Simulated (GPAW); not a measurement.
# SnS2 (Berndtite-2T) (P-3m1) in GPAW: convergence with response cutoff (eV)

Aim: find how far response cutoff (eV) must go before the results for SnS2 (Berndtite-2T) settle, at PBE. This setting moves, with any that are tied to it; all else stays.

Program: GPAW 26.7.0. These are calculated values, not measurements. Logs are shortened: lines on timing, memory, paths and dates and some standing lists are left out, and cuts for length are marked. The log counts tension as positive stress, the text compression.

## 1. The crystal as given

Symmetry: P-3m1, No. 164, trigonal system. Conventional cell: a = 3.639 Å, b = 3.639 Å, c = 5.868 Å, α = 90.00°, β = 90.00°, γ = 120.00°. Sn (site symmetry -3m) is surrounded by 6 S at 2.56 Å. S (site symmetry 3m) has 3 Sn at 2.56 Å as nearest neighbours.

## 2. With response cutoff (eV) 10

The input, run.py:

```python
import numpy as np
from ase import Atoms
from ase.dft.bandgap import bandgap
from ase.io import write
from gpaw import GPAW, PW
from gpaw.response.df import DielectricFunction

atoms = Atoms(['Sn', 'S', 'S'],
              cell=[[3.639, 0.0, 0.0],
                    [-1.8195, 3.1514664444, 0.0],
                    [0.0, 0.0, 5.868]],
              scaled_positions=[[0.0, 0.0, 0.0],
                                [0.6666666667, 0.3333333333, 0.75],
                                [0.3333333333, 0.6666666667, 0.25]],
              pbc=True)

calc = GPAW(mode=PW(400),
            xc='PBE',
            kpts={'size': (7, 7, 4), 'gamma': True},
            occupations={'name': 'fermi-dirac', 'width': 0.001},
            nbands=24,
            convergence={'density': 1e-06},
            maxiter=150,
            txt='gpaw.txt')
atoms.calc = calc
energy = atoms.get_potential_energy()
calc.write('gs.gpw')
write('result.traj', atoms)
print(f'Energy: {energy:.6f} eV')
print('Fermi level:', round(calc.get_fermi_level(), 4), 'eV')
print(f'Gap: {bandgap(calc)[0]:.4f} eV, direct: {bandgap(calc, direct=True)[0]:.4f} eV')

for size in [(13, 13, 7)]:
    name = 'x'.join(str(n) for n in size)
    dense = calc.fixed_density(kpts={'size': size, 'gamma': True},
                               nbands=55, convergence={'bands': 49},
                               update_fermi_level=True, txt=f'dense-{name}.txt')
    dense.write(f'{name}.gpw', mode='all')
    df = DielectricFunction(f'{name}.gpw', frequencies=np.array([0.0]), hilbert=False, eta=0.001,
                            ecut=10, nbands=49, intraband=False, txt=f'df-{name}.txt')
    for xc in ['RPA']:
        for direction in ['x', 'y', 'z', [0, 1, 1], [1, 0, 1], [1, 1, 0]]:
            e0, e = df.get_macroscopic_dielectric_constant(xc=xc, direction=direction)
            print(f'{name} {xc} {direction}: {e0:.4f} without, {e:.4f} with local fields')
```

Potentials or basis: GPAW PAW data sets (gpaw-data 1.2.1), pw.

Run with:

```console
$ OMP_NUM_THREADS=1 python run.py
```

gpaw.txt:

```text
__  _  _
 | _ |_)|_||  |
 |__||  | ||/\| - 26.7.0

Input parameters:
  mode=PW(ecut=400.0),
  convergence={'density': 1e-06},
  kpts=MonkhorstPack(size=(7, 7, 4), gamma=True),
  maxiter=150,
  nbands=24,
  occupations=Occupations(name='fermi-dirac', width=0.001),
  xc=XC(name='PBE')

Diagonalizing LCAO Hamiltonian
Converting LCAO to pw mode

            S

         S

       Sn

Atoms  # Å, Bohr magnetons
|   | symbol |         x |        y |        z |    initial magnetic moments |
|---|--------|-----------|----------|----------|-----------------------------|
| 0 |     Sn |  0.000000 | 0.000000 | 0.000000 | ( 0.0000,  0.0000,  0.0000) |
| 1 |      S |  1.819500 | 1.050489 | 4.401000 | ( 0.0000,  0.0000,  0.0000) |
| 2 |      S | -0.000000 | 2.100978 | 1.467000 | ( 0.0000,  0.0000,  0.0000) |

Unit cell  # Å
| periodic |         x |        y |        z |  lengths |     angles |
|----------|-----------|----------|----------|----------|------------|
|      yes |  3.639000 | 0.000000 | 0.000000 | 3.639000 |  90.000000 |
|      yes | -1.819500 | 3.151466 | 0.000000 | 3.639000 |  90.000000 |
|      yes |  0.000000 | 0.000000 | 5.868000 | 5.868000 | 120.000000 |

Number of symmetries: 12
Symmetry operations  # r_c * U_cc + t_c -> r_c
|    | kind |            matrix            |
|----|------|------------------------------|
|  0 |  σ   |  1, 1, 0,  0,-1, 0,  0, 0, 1 |
|  1 |  S6  |  1, 1, 0, -1, 0, 0,  0, 0,-1 |
|  2 |  E   |  1, 0, 0,  0, 1, 0,  0, 0, 1 |
|  3 |  C2  |  1, 0, 0, -1,-1, 0,  0, 0,-1 |
|  4 |  C2  |  0, 1, 0,  1, 0, 0,  0, 0,-1 |
|  5 |  C3  |  0, 1, 0, -1,-1, 0,  0, 0, 1 |
|  6 |  S6  |  0,-1, 0,  1, 1, 0,  0, 0,-1 |
|  7 |  σ   |  0,-1, 0, -1, 0, 0,  0, 0, 1 |
|  8 |  σ   | -1, 0, 0,  1, 1, 0,  0, 0, 1 |
|  9 |  i   | -1, 0, 0,  0,-1, 0,  0, 0,-1 |
| 10 |  C3  | -1,-1, 0,  1, 0, 0,  0, 0, 1 |
| 11 |  C2  | -1,-1, 0,  0, 1, 0,  0, 0,-1 |

BZ-sampling:
  Number of BZ points: 196
  Number of IBZ points: 28

  Monkhorst-Pack size: [7, 7, 4]
  Monkhorst-Pack shift: [0.0, 0.0, 0.125]

K-points  # in reciprocal-cell coordinates
|     |                                coordinates |     weight |
|-----|--------------------------------------------|------------|
|   0 | (  0.00000000,   0.00000000,   0.00000000) | 0.00510204 |
|   1 | (  0.00000000,   0.00000000,   0.25000000) | 0.01020408 |
|   2 | (  0.00000000,   0.00000000,   0.50000000) | 0.00510204 |
|   3 | (  0.14285714,   0.00000000,  -0.25000000) | 0.03061224 |
|   4 | (  0.14285714,   0.00000000,   0.00000000) | 0.03061224 |
|   5 | (  0.14285714,   0.00000000,   0.25000000) | 0.03061224 |
|   6 | (  0.14285714,   0.00000000,   0.50000000) | 0.03061224 |
|   7 | (  0.28571429,  -0.14285714,   0.00000000) | 0.03061224 |
|   8 | (  0.28571429,  -0.14285714,   0.25000000) | 0.06122449 |
|   9 | (  0.28571429,  -0.14285714,   0.50000000) | 0.03061224 |
| ... |                                            |            |
|  27 | (  0.42857143,   0.42857143,   0.50000000) | 0.03061224 |

Plane wave coefficients: 1240
Cutoff: 400.0 eV

Spin-components: 1 (collinear spins)
Bands:           24
Projectors:      16
Spin-degeneracy: 2
Datatype:        complex128

Density:
  Valence electrons: 26.0
  Components: 1
  Grid points: [18 18 28]
  Charge: 0.0  # |e|

Potential:
  Grid points: [18 18 28]

species:
  Sn:
    name:    Tin
    Z:       50.0
    valence: 14
    core:    36
    charge:  0.0  # [|e|]
    compensation charges:
      type: gauss
      rc: 0.38  # [Å]
      lmax: 2
    cutoffs:
      filter: 2.23  # [Å]
      core: 2.35  # [Å]
    projectors
    | kind |    occ | energy [eV] | rcut [Å] |
    |------|--------|-------------|----------|
    |   5s |  2.000 |     -10.538 |    1.201 |
    |   5p |  2.000 |      -3.696 |    1.270 |
    |   4d | 10.000 |     -25.845 |    1.185 |
    |    s |        |      16.674 |    1.201 |
    |    p |        |      23.515 |    1.270 |
    |    d |        |       1.367 |    1.185 |

    Using partial waves for Sn as LCAO basis

  S:
    name:    Sulfur
    Z:       16.0
    valence: 6
    core:    10
    charge:  0.0  # [|e|]
    compensation charges:
      type: gauss
      rc: 0.24  # [Å]
      lmax: 2
    cutoffs:
      filter: 1.77  # [Å]
      core: 1.66  # [Å]
    projectors
    | kind |    occ | energy [eV] | rcut [Å] |
    |------|--------|-------------|----------|
    |   3s |  2.000 |     -17.254 |    0.974 |
    |   3p |  4.000 |      -7.008 |    0.979 |
    |    s |        |       9.957 |    0.974 |
    |    p |        |      20.203 |    0.979 |
    |    d |        |       0.000 |    0.900 |

    Using partial waves for S as LCAO basis

Reference energy: -189725.933102  # eV

eigensolver:
  PPCG
  Converge bands: occupied
  niter=2

density mixing:
  MSR1-Mixer
  Pratt-step length: 0.05
  Maximum mixing coefficient: 0.75
  Old densities: 10
  SVD Regularization: 0.005
  Good broyden scale: 1.0
  Trust region scale: 1.0
  Backstep threshold: 4.0
  History deletion threshold: 6.0
  Fourier metric: weight=20.0, sigma=0.015

occupation numbers:
  Fermi-Dirac:
    width: 0.0010  # eV

poisson solver:
  ecut: 3200.0  # eV

xc functional:
  name: PBE with 2 nearest neighbor stencil

convergence criteria:
- Maximum integral of absolute [dens]ity change: 1e-06 electrons / valence electron
- Maximum [total energy] change in last 3 cyles: 0.0005 eV / valence electron
- Maximum integral of absolute [eigenst]ate change: 4e-08 eV^2 / valence electron
maximum number of iterations: 150

SCF iterations
|iter     | |      energy | eigst |  dens |
|---------|-|-------------|-------|-------|
|iter:   1| |  -13.645843 | +0.03 |       |
|iter:   2| |  -13.551867 | -1.88 | -1.14 |
|iter:   3| |  -13.217885 | -1.67 | -1.18 |
|iter:   4| |  -13.191799 | -2.52 | -1.64 |
|iter:   5| |  -13.191375 | -4.01 | -2.04 |
|iter:   6| |  -13.191126c| -4.15 | -2.35 |
|iter:   7| |  -13.191134c| -5.80 | -3.36 |
|iter:   8| |  -13.191135c| -6.98 | -3.91 |
|iter:   9| |  -13.191136c| -8.01c| -4.49 |
|iter:  10| |  -13.191136c| -8.60c| -5.38 |
|iter:  11| |  -13.191136c| -9.31c| -5.99 |
|iter:  12| |  -13.191136c| -9.73c| -6.49c|

Converged in 12 steps
Energy contributions relative to reference atoms: (reference = -189725.933102)

Energy contributions:
  Kinetic:          25.792039
  Coulomb:         -23.241239
  Zero:              0.095656
  External:          0.000000
  Xc:              -15.837592
  Entropy:          -0.000000
  Spinorbit:         0.000000
  ----------------------------
  Free energy:     -13.191136
  Extrapolated:    -13.191136

dipole moment: (-6.043431, -10.467529, -19.490438)  # |e|*Ang

Fermi level: 5.506
Eigenvalues  # (at kpt = [0.000, 0.000, 0.000])
| band index |      eig [eV] | occ [0-2] |
|------------|---------------|-----------|
|          0 |       -16.153 |     2.000 |
|        ... |               |           |
|          5 |        -9.090 |     2.000 |
|          6 |        -7.004 |     2.000 |
|          7 |        -0.872 |     2.000 |
|          8 |         4.125 |     2.000 |
|          9 |         4.125 |     2.000 |
|         10 |         4.410 |     2.000 |
[... 8 lines left out ...]
|         19 |        14.257 |     0.000 |
|         20 |        15.475 |     0.000 |
|        ... |               |           |
|         23 |        16.432 |     0.000 |

Gap: 1.466 eV
Transition (v -> c):
  (s=0, k=0, n=12, [0.00, 0.00, 0.00]) -> (s=0, k=18, n=13, [0.43, 0.00, -0.25])
Direct/indirect transitions are different
Direct gap: 1.936 eV
Transition at: (s=0, k=18, n=12, [0.43, 0.00, -0.25])
# Writing to gs.gpw (mode='')
```

stdout:

```text
Energy: -13.191136 eV
Fermi level: 5.5059 eV
Gap: 1.4665 eV, direct: 1.9362 eV
13x13x7 RPA x: 8.9492 without, 8.9492 with local fields
13x13x7 RPA y: 8.9492 without, 8.9492 with local fields
13x13x7 RPA z: 8.3489 without, 6.5129 with local fields
13x13x7 RPA [0, 1, 1]: 8.6491 without, 7.7310 with local fields
13x13x7 RPA [1, 0, 1]: 8.6491 without, 7.7310 with local fields
13x13x7 RPA [1, 1, 0]: 8.9492 without, 8.9492 with local fields
```

df-13x13x7.txt:

```text
FrequencyGridDescriptor(from 0.000 to 0.000 eV, 1 points)
FrequencyGridDescriptor(from 0.000 to 0.000 eV, 1 points)

Calculating chi0 body with:
    Ground state adapter containing:
    Number of spins: 1
    Number of kpoints: 1183
    Number of irreducible kpoints: 126
    Number of completely occupied states: 13
    Number of partially occupied states: 13

    Linear response parametrization:
    q_c: [0.0, 0.0, 0.0]
    Number of frequency points: 1
    Planewave cutoff: 10.0
    Number of bands: 49
    Number of planewaves: 3
    Broadening (eta): 0.001

Integrating chi0 body.

Symmetries of q_c:
    Direct symmetries (Uq -> q): 12
    Indirect symmetries (TUq -> q): 0
In total 12 allowed symmetries.

Integral kind: response function

Calculating chi0 optical extensions with:
    Ground state adapter containing:
    Number of spins: 1
    Number of kpoints: 1183
    Number of irreducible kpoints: 126
    Number of completely occupied states: 13
    Number of partially occupied states: 13

    Linear response parametrization:
    Number of frequency points: 1
    Planewave cutoff: 10.0
    Number of bands: 49
    Number of planewaves: 3
    Broadening (eta): 0.001
Integrating chi0 head and wings.

Symmetries of q_c:
    Direct symmetries (Uq -> q): 12
    Indirect symmetries (TUq -> q): 0
In total 12 allowed symmetries.

Integral kind: response function wings

Finished calculating chi0
```

Run time: 2.8 min. Hardware: 1 thread of Intel Xeon Platinum 8488C (Sapphire Rapids), shared host; peak memory 0.46 GiB.

What came out:

* Free energy: -13.1911 eV
* Band gap on the k mesh: 1.47 eV, indirect (least direct gap 1.94 eV)
* Electronic dielectric tensor (diagonal): 8.95, 8.95, 6.51

## 3. With response cutoff (eV) 20

Edit run.py of step 2 so:

```diff
@@ -39,3 +39,3 @@
     df = DielectricFunction(f'{name}.gpw', frequencies=np.array([0.0]), hilbert=False, eta=0.001,
-                            ecut=10, nbands=49, intraband=False, txt=f'df-{name}.txt')
+                            ecut=20, nbands=49, intraband=False, txt=f'df-{name}.txt')
     for xc in ['RPA']:
```

Potentials or basis: GPAW PAW data sets (gpaw-data 1.2.1), pw.

Run with:

```console
$ OMP_NUM_THREADS=1 python run.py
```

Wall time 2.8 min (1 thread of Intel Xeon Platinum 8488C (Sapphire Rapids), shared host); peak memory 0.46 GiB.

What came out:

* Free energy: -13.1911 eV
* Band gap on the k mesh: 1.47 eV, indirect (least direct gap 1.94 eV)
* Electronic dielectric tensor (diagonal): 8.05, 8.05, 5.81

## 4. With response cutoff (eV) 30

Edit run.py of step 3 so:

```diff
@@ -39,3 +39,3 @@
     df = DielectricFunction(f'{name}.gpw', frequencies=np.array([0.0]), hilbert=False, eta=0.001,
-                            ecut=20, nbands=49, intraband=False, txt=f'df-{name}.txt')
+                            ecut=30, nbands=49, intraband=False, txt=f'df-{name}.txt')
     for xc in ['RPA']:
```

Run with:

```console
$ OMP_NUM_THREADS=1 python run.py
```

It took 2.8 min on 1 thread of Intel Xeon Platinum 8488C (Sapphire Rapids), shared host; peak memory 0.46 GiB.

The run converged. Its results:

- Free energy: -13.1911 eV
- Band gap on the k mesh: 1.47 eV, indirect (least direct gap 1.94 eV)
- Electronic dielectric tensor (diagonal): 8.05, 8.05, 5.81

## 5. With response cutoff (eV) 50

Edit run.py of step 4 so:

```diff
@@ -39,3 +39,3 @@
     df = DielectricFunction(f'{name}.gpw', frequencies=np.array([0.0]), hilbert=False, eta=0.001,
-                            ecut=30, nbands=49, intraband=False, txt=f'df-{name}.txt')
+                            ecut=50, nbands=49, intraband=False, txt=f'df-{name}.txt')
     for xc in ['RPA']:
```

Run with:

```console
$ OMP_NUM_THREADS=1 python run.py
```

Run time: 2.8 min. Hardware: 1 thread of Intel Xeon Platinum 8488C (Sapphire Rapids), shared host; peak memory 0.46 GiB.

Results (log left out):

* Free energy: -13.1911 eV
* Band gap on the k mesh: 1.47 eV, indirect (least direct gap 1.94 eV)
* Electronic dielectric tensor (diagonal): 7.94, 7.94, 5.81

## 6. With response cutoff (eV) 80

Edit run.py of step 5 so:

```diff
@@ -39,3 +39,3 @@
     df = DielectricFunction(f'{name}.gpw', frequencies=np.array([0.0]), hilbert=False, eta=0.001,
-                            ecut=50, nbands=49, intraband=False, txt=f'df-{name}.txt')
+                            ecut=80, nbands=49, intraband=False, txt=f'df-{name}.txt')
     for xc in ['RPA']:
```

Potentials or basis: GPAW PAW data sets (gpaw-data 1.2.1), pw.

Run with:

```console
$ OMP_NUM_THREADS=1 python run.py
```

It took 2.9 min on 1 thread of Intel Xeon Platinum 8488C (Sapphire Rapids), shared host; peak memory 0.47 GiB.

Results (log left out):

| Item | Value |
| --- | --- |
| Free energy | -13.1911 eV |
| Band gap on the k mesh | 1.47 eV, indirect (least direct gap 1.94 eV) |
| Electronic dielectric tensor (diagonal) | 7.85, 7.85, 5.79 |

## 7. With response cutoff (eV) 120

Edit run.py of step 6 so:

```diff
@@ -39,3 +39,3 @@
     df = DielectricFunction(f'{name}.gpw', frequencies=np.array([0.0]), hilbert=False, eta=0.001,
-                            ecut=80, nbands=49, intraband=False, txt=f'df-{name}.txt')
+                            ecut=120, nbands=49, intraband=False, txt=f'df-{name}.txt')
     for xc in ['RPA']:
```

Run with:

```console
$ OMP_NUM_THREADS=1 python run.py
```

Wall time 2.8 min (1 thread of Intel Xeon Platinum 8488C (Sapphire Rapids), shared host); peak memory 0.47 GiB.

The run converged. Its results:

```yaml
Free_energy: -13.1911 eV
Band_gap_on_the_k_mesh: 1.47 eV, indirect (least direct gap 1.94 eV)
Electronic_dielectric_tensor_diagonal: 7.81, 7.81, 5.78
```

## 8. With response cutoff (eV) 160

Edit run.py of step 7 so:

```diff
@@ -39,3 +39,3 @@
     df = DielectricFunction(f'{name}.gpw', frequencies=np.array([0.0]), hilbert=False, eta=0.001,
-                            ecut=120, nbands=49, intraband=False, txt=f'df-{name}.txt')
+                            ecut=160, nbands=49, intraband=False, txt=f'df-{name}.txt')
     for xc in ['RPA']:
```

Run with:

```console
$ OMP_NUM_THREADS=1 python run.py
```

It took 2.8 min on 1 thread of Intel Xeon Platinum 8488C (Sapphire Rapids), shared host; peak memory 0.48 GiB.

The run converged. Its results:

```
Free energy                             : -13.1911 eV
Band gap on the k mesh                  : 1.47 eV, indirect (least direct gap 1.94 eV)
Electronic dielectric tensor (diagonal) : 7.80, 7.80, 5.78
```

## 9. Summary

```csv
response cutoff (eV),dielectric constant,SCF cycles,CPU time (s),peak memory (GiB)
10,8.137,12,170,0.46
20,7.307,12,170,0.46
30,7.307,12,170,0.46
50,7.230,12,170,0.46
80,7.162,12,170,0.47
120,7.136,12,170,0.47
160,7.125,12,170,0.48
```

Against the tightest run, the dielectric constant stays within 0.05 from 80 on. The tightest run that finished is the yardstick and may itself not be fully converged.

Caveats: the long-wavelength limit can be off by a per cent or two; spin-orbit coupling is left out, which moves the levels of the heavy elements; an odd mesh through Γ misses points on the zone boundary, where band edges often lie.
